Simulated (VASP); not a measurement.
SnSeS:

```
Sn Se S
1.0
     3.76020    0.00000    0.00000
    -1.88010    3.25643    0.00000
     0.00000    0.00000    6.36403
Sn Se S
1 1 1
Direct
  0.33333 0.66667 0.00765
  0.00000 0.00000 0.75771
  0.66667 0.33333 0.23464
```

The cell comes from a database or a generator and needn't be the stable form of this composition.

* Program: VASP 6.6.1
* Task: single point
* Functional: PBE
* Potentials or basis: VASP PAW PBE potentials, release 64 (Sn_d, Se, S)
* Cutoff: 520 eV
* k mesh: 8 × 8 × 4
* Occupations: fermi-dirac, width 0.05 eV
* Spin: no spin polarisation

On this cell: pressure 2.0 GPa; largest force 0.274 eV/Å; band gap on the k mesh 0.99 eV, indirect (least direct gap 1.41 eV).

The same run follows on a disturbed copy (atoms moved at random, drawn with an rms of 0.05 Å):

```xyz
3
Lattice="3.7602 0.0000 0.0000 -1.8801 3.2564 0.0000 0.0000 0.0000 6.3640" Properties=species:S:1:pos:R:3 pbc="T T T"
Sn    0.0019    2.1129    0.0318
Se   -0.0024    0.0209    4.8242
S     1.8642    1.0676    1.4944
```

Q: What does the disturbed cell give?

A: The energy moves by +6.0 meV/atom; pressure 2.1 GPa; largest force 0.574 eV/Å; band gap on the k mesh 0.93 eV, indirect (least direct gap 1.39 eV).

Forces on the atoms (eV/Å):
```
Sn  -0.062  0.390  0.378
Se   0.001 -0.319 -0.477
S    0.061 -0.071  0.099
```

Stress tensor (GPa, compression positive):
```
1.70 0.00 0.16
0.00 2.27 0.77
0.16 0.77 2.42
```

Caveats: spin-orbit coupling is left out, which moves the levels of the heavy elements; this functional lacks dispersion, which binds the layers, so the pressure and a relaxed spacing across them are unreliable (some runs).

A k mesh can miss the band edges.

Cost: of two timed runs behind this (PBE single point; inputs of 3 atoms), the shorter needed 40 s of wall time and the longer 2.4 min, on one MPI rank of Intel Xeon Platinum 8559C (Emerald Rapids). Launch command: `mpirun -np 1 vasp_std > vasp.out`. The hosts were shared, so the times are rough.
